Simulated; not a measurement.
Space group P6_3mc (No. 186). a = 3.670 Å, b = 3.670 Å, c = 5.795 Å, α = 90.00°, β = 90.00°, γ = 120.00°
| atom | site | symmetry | x | y | z |
| --- | --- | --- | --- | --- | --- |
| Cd | 2b | 3m. | 0.6667 | 0.3333 | 0.4994 |
| O | 2b | 3m. | 0.6667 | 0.3333 | 0.8855 |

Equation of state of this CdO structure (not necessarily the ground state), with shape and atoms relaxed at each volume where symmetry leaves them free. It has no gap at any of these volumes. The calculation used DFT PBE, scalar-relativistic, plane waves, PAW.

Settings: cutoff 420 eV, Γ-centred mesh 15×15×8 on the computed 4-atom cell, Gaussian smearing of 0.10 eV; no spin polarisation.

```
V (Å³/atom) E − E(largest V) (meV/atom) P (GPa)
     16.395                       -35.84     2.92
     16.902                       -40.36     0.00
     17.409                       -36.29    -2.52
     17.916                       -24.85    -4.66
     18.592                         0.00    -7.02
```

Problem. Fit a third-order Birch–Murnaghan equation to E(V).

Solution. V0 = 16.90 Å³/atom, B0 = 90 GPa, B0' = 4.3.

This wurtzite form isn't the usual stable structure of the compound.

3 further runs of this set didn't finish or converge.

Wall times with 4 atoms in the input, where recorded: PBE cell relaxation, 58 s on 4 threads of Intel Xeon Platinum 8259CL (Skylake/Cascade Lake); PBE fixed-volume relaxation (4 runs), 99 s to 4.7 min each on one thread of Arm Neoverse N1. The times give a sense of scale, and aren't a controlled comparison. The hosts were shared, so the times are rough. The program was a development build.
